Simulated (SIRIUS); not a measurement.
# TiPd (Pm-3m) in SIRIUS: convergence with gk cutoff, part 3 of 3

SIRIUS 7.12.0.

**8. With gk cutoff 4.22 1/bohr**

The input, sirius.json:

```json
{
  "control": {
    "processing_unit": "cpu",
    "std_evp_solver_name": "lapack",
    "gen_evp_solver_name": "lapack",
    "verbosity": 2,
    "print_forces": true,
    "ortho_rf": true,
    "use_second_variation": true,
    "rmt_max": 3.0,
    "num_bands_to_print": 24,
    "save_wf": true
  },
  "parameters": {
    "electronic_structure_method": "full_potential_lapwlo",
    "xc_functionals": ["XC_GGA_X_PBE_SOL", "XC_GGA_C_PBE_SOL"],
    "core_relativity": "dirac",
    "valence_relativity": "iora",
    "num_fv_states": 26,
    "smearing": "fermi_dirac",
    "smearing_width": 0.0018374661,
    "pw_cutoff": 22,
    "gk_cutoff": 4.22,
    "lmax_apw": 12,
    "lmax_rho": 8,
    "lmax_pot": 8,
    "num_mag_dims": 0,
    "auto_rmt": 0,
    "ngridk": [8, 8, 8],
    "shiftk": [0, 0, 0],
    "num_dft_iter": 80,
    "energy_tol": 1e-07,
    "density_tol": 1e-05,
    "use_symmetry": true
  },
  "settings": {"tol_ne": 1e-10},
  "iterative_solver": {"type": "exact"},
  "mixer": {"type": "anderson", "beta": 0.5, "max_history": 8},
  "unit_cell": {
    "lattice_vectors": [[6.0093290763, 0.0, 0.0], [0.0, 6.0093290763, 0.0], [0.0, 0.0, 6.0093290763]],
    "atom_types": ["Pd", "Ti"],
    "atom_files": {"Pd": "Pd.json", "Ti": "Ti.json"},
    "atoms": {"Pd": [[0.0, 0.0, 0.0]], "Ti": [[0.5, 0.5, 0.5]]}
  }
}
```

The input, Pd.json:

```json
{
  "name": "palladium",
  "symbol": "Pd",
  "number": 46,
  "mass": 106.42,
  "rmin": 1e-06,
  "rmt": 2.54,
  "nrmt": 800,
  "rinf": 14.72,
  "core": "1s2s2p3s3p3d",
  "valence": [
    {"basis": [{"enu": 0.11, "dme": 0, "n": 0, "auto": 0}, {"enu": 0.11, "dme": 1, "n": 0, "auto": 0}]},
    {"l": 0, "n": 1, "basis": [{"enu": 0.21, "dme": 0, "n": 0, "auto": 0}]},
    {"l": 1, "n": 2, "basis": [{"enu": 0.21, "dme": 0, "n": 0, "auto": 0}]},
    {"l": 2, "n": 3, "basis": [{"enu": 0.21, "dme": 0, "n": 0, "auto": 0}]},
    {"l": 3, "n": 4, "basis": [{"enu": 0.21, "dme": 0, "n": 0, "auto": 0}]}
  ],
  "lo": [
    {"l": 0, "basis": [{"enu": 0.21, "dme": 0, "n": 0, "auto": 0}, {"enu": 0.21, "dme": 1, "n": 0, "auto": 0}]},
    {"l": 0, "basis": [{"enu": -2.76, "dme": 0, "n": 4, "auto": 1}, {"enu": -2.76, "dme": 1, "n": 4, "auto": 1}]},
    {"l": 0, "basis": [{"enu": -2.76, "dme": 1, "n": 4, "auto": 1}, {"enu": 0.21, "dme": 0, "n": 0, "auto": 0}]},
    {"l": 0, "basis": [{"enu": 0.21, "dme": 0, "n": 0, "auto": 0}, {"enu": 2.69, "dme": 0, "n": 0, "auto": 0}]},
    {"l": 1, "basis": [{"enu": 0.21, "dme": 0, "n": 0, "auto": 0}, {"enu": 0.21, "dme": 1, "n": 0, "auto": 0}]},
    {
      "l": 1,
      "basis": [{"enu": -1.5149, "dme": 0, "n": 4, "auto": 1}, {"enu": -1.5149, "dme": 1, "n": 4, "auto": 1}]
    },
    {
      "l": 1,
      "basis": [{"enu": -1.5149, "dme": 1, "n": 4, "auto": 1}, {"enu": 0.21, "dme": 0, "n": 0, "auto": 0}]
    },
    {"l": 1, "basis": [{"enu": 0.21, "dme": 0, "n": 0, "auto": 0}, {"enu": 3.062, "dme": 0, "n": 0, "auto": 0}]},
    {"l": 2, "basis": [{"enu": 0.21, "dme": 0, "n": 0, "auto": 0}, {"enu": 0.21, "dme": 1, "n": 0, "auto": 0}]},
    {"l": 2, "basis": [{"enu": 0.21, "dme": 1, "n": 0, "auto": 0}, {"enu": 0.21, "dme": 2, "n": 0, "auto": 0}]},
    {"l": 2, "basis": [{"enu": 0.21, "dme": 0, "n": 0, "auto": 0}, {"enu": 2.628, "dme": 0, "n": 0, "auto": 0}]},
    {"l": 3, "basis": [{"enu": 0.21, "dme": 0, "n": 0, "auto": 0}, {"enu": 0.21, "dme": 1, "n": 0, "auto": 0}]},
    {"l": 3, "basis": [{"enu": 0.21, "dme": 0, "n": 0, "auto": 0}, {"enu": 2.907, "dme": 0, "n": 0, "auto": 0}]}
  ],
  "free_atom": [... radial grid and density of the free atom, the start of the SCF ...]
}
```

The input, Ti.json:

```json
{
  "name": "titanium",
  "symbol": "Ti",
  "number": 22,
  "mass": 47.867,
  "rmin": 1e-06,
  "rmt": 2.4,
  "nrmt": 800,
  "rinf": 17.51,
  "core": "1s2s2p",
  "valence": [
    {"basis": [{"enu": 0.11, "dme": 0, "n": 0, "auto": 0}, {"enu": 0.11, "dme": 1, "n": 0, "auto": 0}]},
    {"l": 0, "n": 1, "basis": [{"enu": 0.21, "dme": 0, "n": 0, "auto": 0}]},
    {"l": 1, "n": 2, "basis": [{"enu": 0.21, "dme": 0, "n": 0, "auto": 0}]},
    {"l": 2, "n": 3, "basis": [{"enu": 0.21, "dme": 0, "n": 0, "auto": 0}]},
    {"l": 3, "n": 4, "basis": [{"enu": 0.21, "dme": 0, "n": 0, "auto": 0}]}
  ],
  "lo": [
    {"l": 0, "basis": [{"enu": 0.21, "dme": 0, "n": 0, "auto": 0}, {"enu": 0.21, "dme": 1, "n": 0, "auto": 0}]},
    {
      "l": 0,
      "basis": [{"enu": -1.9103, "dme": 0, "n": 3, "auto": 1}, {"enu": -1.9103, "dme": 1, "n": 3, "auto": 1}]
    },
    {
      "l": 0,
      "basis": [{"enu": -1.9103, "dme": 1, "n": 3, "auto": 1}, {"enu": 0.21, "dme": 0, "n": 0, "auto": 0}]
    },
    {"l": 0, "basis": [{"enu": 0.21, "dme": 0, "n": 0, "auto": 0}, {"enu": 2.9878, "dme": 0, "n": 0, "auto": 0}]},
    {"l": 1, "basis": [{"enu": 0.21, "dme": 0, "n": 0, "auto": 0}, {"enu": 0.21, "dme": 1, "n": 0, "auto": 0}]},
    {
      "l": 1,
      "basis": [{"enu": -1.0503, "dme": 0, "n": 3, "auto": 1}, {"enu": -1.0503, "dme": 1, "n": 3, "auto": 1}]
    },
    {
      "l": 1,
      "basis": [{"enu": -1.0503, "dme": 1, "n": 3, "auto": 1}, {"enu": 0.21, "dme": 0, "n": 0, "auto": 0}]
    },
    {"l": 1, "basis": [{"enu": 0.21, "dme": 0, "n": 0, "auto": 0}, {"enu": 3.4044, "dme": 0, "n": 0, "auto": 0}]},
    {"l": 2, "basis": [{"enu": 0.21, "dme": 0, "n": 0, "auto": 0}, {"enu": 0.21, "dme": 1, "n": 0, "auto": 0}]},
    {"l": 2, "basis": [{"enu": 0.21, "dme": 1, "n": 0, "auto": 0}, {"enu": 0.21, "dme": 2, "n": 0, "auto": 0}]},
    {"l": 2, "basis": [{"enu": 0.21, "dme": 0, "n": 0, "auto": 0}, {"enu": 2.9183, "dme": 0, "n": 0, "auto": 0}]},
    {"l": 3, "basis": [{"enu": 0.21, "dme": 0, "n": 0, "auto": 0}, {"enu": 0.21, "dme": 1, "n": 0, "auto": 0}]},
    {"l": 3, "basis": [{"enu": 0.21, "dme": 0, "n": 0, "auto": 0}, {"enu": 3.2308, "dme": 0, "n": 0, "auto": 0}]}
  ],
  "free_atom": [... radial grid and density of the free atom, the start of the SCF ...]
}
```

The input, sirius_start.json:

```json
{
  "control": {
    "processing_unit": "cpu",
    "std_evp_solver_name": "lapack",
    "gen_evp_solver_name": "lapack",
    "verbosity": 1,
    "print_forces": false,
    "ortho_rf": true,
    "use_second_variation": true,
    "rmt_max": 3.0,
    "num_bands_to_print": 24,
    "save_wf": false
  },
  "parameters": {
    "electronic_structure_method": "full_potential_lapwlo",
    "xc_functionals": ["XC_LDA_X", "XC_LDA_C_PW"],
    "core_relativity": "dirac",
    "valence_relativity": "iora",
    "num_fv_states": 26,
    "smearing": "fermi_dirac",
    "smearing_width": 0.0055123983,
    "pw_cutoff": 22,
    "gk_cutoff": 2.93,
    "lmax_apw": 12,
    "lmax_rho": 8,
    "lmax_pot": 8,
    "num_mag_dims": 0,
    "auto_rmt": 0,
    "ngridk": [3, 3, 3],
    "shiftk": [0, 0, 0],
    "num_dft_iter": 30,
    "energy_tol": 0.01,
    "density_tol": 0.05,
    "use_symmetry": true
  },
  "settings": {"tol_ne": 1e-10},
  "iterative_solver": {"type": "exact"},
  "mixer": {"type": "anderson", "beta": 0.5, "max_history": 8},
  "unit_cell": {
    "lattice_vectors": [[6.0093290763, 0.0, 0.0], [0.0, 6.0093290763, 0.0], [0.0, 0.0, 6.0093290763]],
    "atom_types": ["Pd", "Ti"],
    "atom_files": {"Pd": "Pd.json", "Ti": "Ti.json"},
    "atoms": {"Pd": [[0.0, 0.0, 0.0]], "Ti": [[0.5, 0.5, 0.5]]}
  }
}
```

Potentials or basis: all-electron FP-LAPW, apw+lo standard.

Launch:

```bash
> OMP_NUM_THREADS=1 sirius.scf --input=sirius_start.json --output=start.json
> OMP_NUM_THREADS=1 sirius.scf --input=sirius.json --output=output.json --task=1
```

Standard output:

```text
[info] SIRIUS version : 7.12.0
[info] number of MPI ranks           : 1
[info] MPI grid                      : 1 1
[info] maximum number of OMP threads : 1
[fft] FFT context for density and potential
[fft] =====================================
[fft]   plane wave cutoff                     : 22
[fft]   grid size                             : 45 45 45   total : 91125
[fft]   grid limits                           : -22 22   -22 22   -22 22
[fft]   number of G-vectors within the cutoff : 39007
[fft]   number of G-shells                    : 1038
[fft] FFT context for coarse grid
[fft] =====================================
[fft]   plane wave cutoff                     : 8.44
[fft]   grid size                             : 20 20 20   total : 8000
[fft]   grid limits                           : -9 10   -9 10   -9 10
[fft]   number of G-vectors within the cutoff : 2205
[fft]   number of G-shells                    : 83
[unit cell] lattice vectors
[unit cell]   a1 :       6.0093290763      0.0000000000      0.0000000000
[unit cell]   a2 :       0.0000000000      6.0093290763      0.0000000000
[unit cell]   a3 :       0.0000000000      0.0000000000      6.0093290763
[unit cell] reciprocal lattice vectors
[unit cell]   b1 :       1.0455718479      0.0000000000      0.0000000000
[unit cell]   b2 :       0.0000000000      1.0455718479      0.0000000000
[unit cell]   b3 :       0.0000000000      0.0000000000      1.0455718479
[unit cell] unit cell volume :       217.00910762 [a.u.^3]
[unit cell] 1/sqrt(omega)    :         0.06788300
[unit cell] MT volume        :       126.54780896 (58.31%)
[unit cell] IT volume        :        90.46129866 (41.69%)
[unit cell] number of atom types : 2
[unit cell] type id : 0 symbol : Pd mt_radius :   2.540000 num_atoms : 1
[unit cell] type id : 1 symbol : Ti mt_radius :   2.400000 num_atoms : 1
[unit cell] total number of atoms : 2
[unit cell] number of symmetry classes : 2
[unit cell] atom id  type id  class id             position                      vector_field
[unit cell] ------------------------------------------------------------------------------------------
[unit cell]      0        0        0      0.00000   0.00000   0.00000      0.00000   0.00000   0.00000
[unit cell]      1        1        1      0.50000   0.50000   0.50000      0.00000   0.00000   0.00000
[unit cell] atom id         position (Cartesian, a.u.)
[unit cell] ---------------------------------------------
[unit cell]      0       0.000000    0.000000    0.000000
[unit cell]      1       3.004665    3.004665    3.004665
[unit cell] class id : 0 atom id : 0
[... 372 lines left out ...]
[diagonalize] ik:   34   -2.767149   -1.839448   -1.511863   -1.511863   -1.511863   -0.970393   -0.970393   -0.970393    0.173542    0.173542    0.173542    0.229829    0.229829    0.229829    0.276496    0.276496    0.356948    0.356948    0.569204    0.609140    0.609140    0.609140    0.614120    0.614120
[generate_core_charge_density] atom class : 0
[generate_core_charge_density]   n,l,k : 1 0 1  energy :        -886.73286628
[generate_core_charge_density]   n,l,k : 2 0 1  energy :        -129.12736334
[generate_core_charge_density]   n,l,k : 2 1 1  energy :        -119.76544552
[generate_core_charge_density]   n,l,k : 2 1 2  energy :        -113.91252423
[generate_core_charge_density]   n,l,k : 3 0 1  energy :         -22.97025590
[generate_core_charge_density]   n,l,k : 3 1 1  energy :         -19.27561270
[generate_core_charge_density]   n,l,k : 3 1 2  energy :         -18.25543933
[generate_core_charge_density]   n,l,k : 3 2 2  energy :         -11.70807433
[generate_core_charge_density]   n,l,k : 3 2 3  energy :         -11.50458575
[generate_core_charge_density] atom class : 1
[generate_core_charge_density]   n,l,k : 1 0 1  energy :        -178.26892199
[... 32 lines left out ...]
[find] valence_eval_sum               :     -20.88949244
[find] core_eval_sum                  :   -3491.16014507
[find] kinetic energy                 :    6128.19947511
[find] enuc                           :   -7142.75687452
[find] <rho|V^{XC}>                   :    -240.13217036
[find] <rho|E^{XC}>                   :    -182.90605018
[find] <mag|B^{XC}>                   :       0.00000000
[find] <rho|V^{H}>                    :   -9400.11694225
[find] smearing (-TS)                 :      -0.00106772
[find] SCF correction                 :      -0.00000917
[find] Total energy                   :   -5897.52192990 (Ha),  -11795.04385979 (Ry)
[find] Free energy (E-TS)             :   -5897.52299762 (Ha),  -11795.04599524 (Ry)
[find] band gap (eV)                  :       0.00000000
[find] Efermi                         :       0.32721699
[find] iteration : 10, RMS (target) : 1.3943e-06 (1.0000e-05) , energy difference (target) : 2.2837e-09 (1.0000e-07)
[find] converged after 11 SCF iterations!
[find] Charges and magnetic moments
[find] --------------------------------------------------------------------------------
[find] atom      charge    core leakage
[find] --------------------------------------------------------------------------------
[find]    0   45.075288    6.839303e-09
[find]    1   20.257886    5.995018e-10
[find] total core leakage    : 7.43880455e-09
[find] interstitial charge   : 2.666823
[find] total charge          : 67.999997
[find] Energy
[find] --------------------------------------------------------------------------------
[find] valence_eval_sum               :     -20.88949244
[find] core_eval_sum                  :   -3491.16014507
[find] kinetic energy                 :    6128.19947511
[find] enuc                           :   -7142.75687452
[find] <rho|V^{XC}>                   :    -240.13217036
[find] <rho|E^{XC}>                   :    -182.90605018
[find] <mag|B^{XC}>                   :       0.00000000
[find] <rho|V^{H}>                    :   -9400.11694225
[find] smearing (-TS)                 :      -0.00106772
[find] SCF correction                 :      -0.00000917
[find] Total energy                   :   -5897.52192990 (Ha),  -11795.04385979 (Ry)
[find] Free energy (E-TS)             :   -5897.52299762 (Ha),  -11795.04599524 (Ry)
[find] band gap (eV)                  :       0.00000000
[find] Efermi                         :       0.32721699
[ground_state]
[ground_state] ==== total Forces in Ha/bohr =====
[ground_state] atom:    0, force:       0.0000000      0.0000000      0.0000000
[ground_state] atom:    1, force:       0.0000000      0.0000000      0.0000000
[ground_state] ==== contribution from density =====
[ground_state] atom:    0, force:       0.0000000      0.0000000      0.0000000
[ground_state] atom:    1, force:       0.0000000      0.0000000      0.0000000
[ground_state] ==== contribution from Hartree potential =====
[ground_state] atom:    0, force:       0.0000000      0.0000000      0.0000000
[ground_state] atom:    1, force:       0.0000000      0.0000000      0.0000000
[ground_state] ==== contribution from IBS =====
[ground_state] atom:    0, force:       0.0000000      0.0000000      0.0000000
[ground_state] atom:    1, force:       0.0000000      0.0000000      0.0000000
```

Wall time 1.7 min (1 thread of Arm Neoverse V2, shared host); peak memory 0.55 GiB.

What came out:

```yaml
Free_energy: -160479.7762 eV
Band_gap_on_the_k_mesh: none (metal or under the smearing width)
All_electrons_inside_the_program's_atomic_spheres: Pd 45.08; Ti 20.26 (radii Pd 2.54, Ti 2.4 bohr)
```

**9. The series at a glance**

| gk cutoff | energy less the tightest run, at zero smearing (meV/atom) | SCF cycles | CPU time (s) | peak memory (GiB) |
| --- | --- | --- | --- | --- |
| 2.02 1/bohr | 2520.68 | 10 | 46 | 0.35 |
| 2.38 1/bohr | 933.32 | 10 | 45 | 0.36 |
| 2.75 1/bohr | 265.30 | 11 | 51 | 0.37 |
| 3.12 1/bohr | 65.24 | 10 | 52 | 0.38 |
| 3.48 1/bohr | 16.08 | 11 | 61 | 0.4 |
| 3.85 1/bohr | 3.07 | 11 | 76 | 0.45 |
| 4.22 1/bohr | 0.00 | 11 | 100 | 0.55 |

Not settled before the last step: the energy (to 1 meV/atom). The tightest run that finished is the yardstick and may itself not be fully converged.
